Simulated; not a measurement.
Space group Fm-3m (No. 225). a = 3.722 Å, b = 3.722 Å, c = 3.722 Å, α = 90.00°, β = 90.00°, γ = 90.00°
```tsv
atom	site	symmetry	x	y	z
Ni	4a	m-3m	0.0000	0.0000	0.0000
H	4b	m-3m	0.5000	0.0000	0.0000
```

Equation of state of this NiH structure (not necessarily the ground state), with shape and atoms relaxed at each volume where symmetry leaves them free. It has no gap at any of these volumes. These are results of an electronic-structure code, DFT PBE, scalar-relativistic, plane waves, PAW, not measurements.

Cutoff 420 eV; k points 20×20×20 on the computed 2-atom cell (Γ-centred); Gaussian smearing, width 0.10 eV; no spin polarisation.

```json
{"V (Å³/atom)": "5.672", "E − E(largest V) (meV/atom)": "39.16", "P (GPa)": "33.86"}
{"V (Å³/atom)": "5.865", "E − E(largest V) (meV/atom)": "4.98", "P (GPa)": "23.17"}
{"V (Å³/atom)": "6.058", "E − E(largest V) (meV/atom)": "-17.33", "P (GPa)": "14.15"}
{"V (Å³/atom)": "6.252", "E − E(largest V) (meV/atom)": "-29.61", "P (GPa)": "6.51"}
{"V (Å³/atom)": "6.445", "E − E(largest V) (meV/atom)": "-33.40", "P (GPa)": "0.05"}
{"V (Å³/atom)": "6.639", "E − E(largest V) (meV/atom)": "-30.00", "P (GPa)": "-5.43"}
{"V (Å³/atom)": "6.832", "E − E(largest V) (meV/atom)": "-20.51", "P (GPa)": "-10.06"}
{"V (Å³/atom)": "7.090", "E − E(largest V) (meV/atom)": "0.00", "P (GPa)": "-15.15"}
```

Problem. Fit a third-order Birch–Murnaghan equation to E(V).

Solution. V0 = 6.45 Å³/atom, B0 = 198 GPa, B0' = 4.5.

Wall times with 2 atoms in the input, where recorded: PBE single point (7 runs), 2.7 to 3.8 s each; PBE cell relaxation, 7.1 s. They ran on one thread of Arm Neoverse V1. Launch command: `dft run input.yaml --threads 1 --pin off --max-ram 2560MiB --backend cpu --events-out ev --progress --plain --runs-dir out`. Each time covers all that its run computed. The hosts were shared with other jobs. The program was a development build.
